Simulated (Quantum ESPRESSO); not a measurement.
**BP: band structure with PBEsol**

Crystal: BP.

```
CELL_PARAMETERS angstrom
3.18832 0.00000 0.00000
-1.59416 2.76116 0.00000
0.00000 0.00000 5.29007
ATOMIC_POSITIONS crystal
P 0.33333 0.66667 0.37459
P 0.66667 0.33333 0.87459
B 0.33333 0.66667 0.00041
B 0.66667 0.33333 0.50041
```

Measurements of this composition are mostly on another form, of space group No. 216.

```yaml
Program: Quantum ESPRESSO 7.5
Task: band structure
Functional: PBEsol
Potentials_or_basis: GBRV 1.5 PBEsol
Cutoff: 612 eV
Density_cutoff: 4898 eV
k_mesh: 10 × 10 × 5
Occupations: fermi-dirac, width 0.05 eV
Spin: no spin polarisation
Mixing_beta: 0.5
Most_SCF_iterations: 120
SCF_threshold: 8e-10 Ry
```

```json
{
 "Pressure": "-1.4 GPa",
 "Largest force": "0.005 eV/Å",
 "Band gap on the k mesh": "1.01 eV, indirect (least direct gap 2.69 eV)",
 "Band gap along the path": "0.87 eV, indirect (least direct gap 2.69 eV)"
}
```

Forces in eV/Å, atoms in the order of the input:
```
P    0.000  0.000 -0.005
P    0.000  0.000 -0.005
B    0.000  0.000  0.005
B    0.000  0.000  0.005
```

Stress tensor (GPa, compression positive):
```
-1.34  0.00  0.00
 0.00 -1.34  0.00
 0.00  0.00 -1.47
```

Levels at the corners of the path, in eV from the valence-band top:
| point | band 5 | band 6 | band 7 | band 8 | band 9 | band 10 | band 11 | band 12 |
| --- | --- | --- | --- | --- | --- | --- | --- | --- |
| Γ | -2.13 | -0.44 | 0.00 | 0.00 | 2.69 | 2.69 | 3.15 | 3.16 |
| M | -6.48 | -4.38 | -4.30 | -2.08 | 1.06 | 3.66 | 4.40 | 4.62 |
| K | -7.39 | -5.08 | -5.08 | -4.86 | 0.87 | 7.30 | 7.30 | 7.58 |
| Γ | -2.13 | -0.44 | 0.00 | 0.00 | 2.69 | 2.69 | 3.15 | 3.16 |
| A | -1.30 | -1.30 | -1.30 | -1.30 | 3.64 | 3.64 | 4.10 | 4.10 |
| L | -3.48 | -3.48 | -3.36 | -3.36 | 2.07 | 2.07 | 2.60 | 2.60 |
| H | -6.56 | -6.56 | -2.87 | -2.87 | 3.07 | 3.07 | 4.75 | 4.75 |
| A | -1.30 | -1.30 | -1.30 | -1.30 | 3.64 | 3.64 | 4.10 | 4.10 |
| L | -3.48 | -3.48 | -3.36 | -3.36 | 2.07 | 2.07 | 2.60 | 2.60 |
| M | -6.48 | -4.38 | -4.30 | -2.08 | 1.06 | 3.66 | 4.40 | 4.62 |
| K | -7.39 | -5.08 | -5.08 | -4.86 | 0.87 | 7.30 | 7.30 | 7.58 |
| H | -6.56 | -6.56 | -2.87 | -2.87 | 3.07 | 3.07 | 4.75 | 4.75 |

Wall time 40 s on 2 MPI ranks on Intel(R) Xeon(R) Platinum 8375C CPU @ 2.90GHz (Ice Lake) (shared host), peak memory 0.26 GiB a rank.

Caveat: some levels on the path didn't converge; the mesh misses the band edges, which the band path finds closer together.
